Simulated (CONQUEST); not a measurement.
TiZn3 under changes of volume

One of the cells (14.612 Å³/atom); the others are scaled copies at fixed shape and fractional positions:

```xyz
4
Lattice="3.8808 0.0000 0.0000 0.0000 3.8808 0.0000 0.0000 0.0000 3.8808" Properties=species:S:1:pos:R:3 pbc="T T T"
Zn    1.9404    0.0000    1.9404
Zn    0.0000    1.9404    1.9404
Zn    1.9404    1.9404    0.0000
Ti    0.0000    0.0000    0.0000
```

The cell comes from a database or a generator and needn't be the stable form of this composition.

```yaml
Program: CONQUEST 1.3
Functional: PBE
Potentials_or_basis: PseudoDojo NC PBE, DZP, grid of 48 × 48 × 48 points
k_mesh: 7 × 7 × 7
Occupations: fermi-dirac, width 0.05 eV
Spin: no spin polarisation
```

```csv
volume (Å³/atom),energy over the lowest point (meV/atom),pressure (GPa)
13.735,71.46,14.8
14.028,46.98,11.6
14.320,?,?
14.612,15.05,6.5
14.904,6.35,3.3
15.197,2.44,1.5
15.489,0.00,0.2
```

Question: What does the run at 14.320 Å³/atom give?

Answer: Energy over the lowest point 28.96 meV/atom; pressure 8.5 GPa.

Worked out: A Birch-Murnaghan fit of order 3 (a polynomial in V^(-2/3)) to the other rows has its minimum at 15.52 Å³/atom, just outside them, with B0 = V·E''(V) = 74 GPa (rough, since the energies scatter). It gives 28.30 meV/atom at 14.320 Å³/atom, against the run's 28.96, and -dE/dV = 8.6 GPa, against 8.5.

Energies are extrapolated to zero smearing.

Caveats: the basis of atomic orbitals isn't converged, which shifts pressures, moduli and gaps.

Timing: 7 timed runs behind this (PBE equation of state) took 3.9 to 4.2 min of wall time each (median 4 min), on one thread of Intel Xeon Platinum 8259CL (Skylake/Cascade Lake). Launch command: `OMP_NUM_THREADS=1 Conquest`. The hosts were shared, so the times are rough.
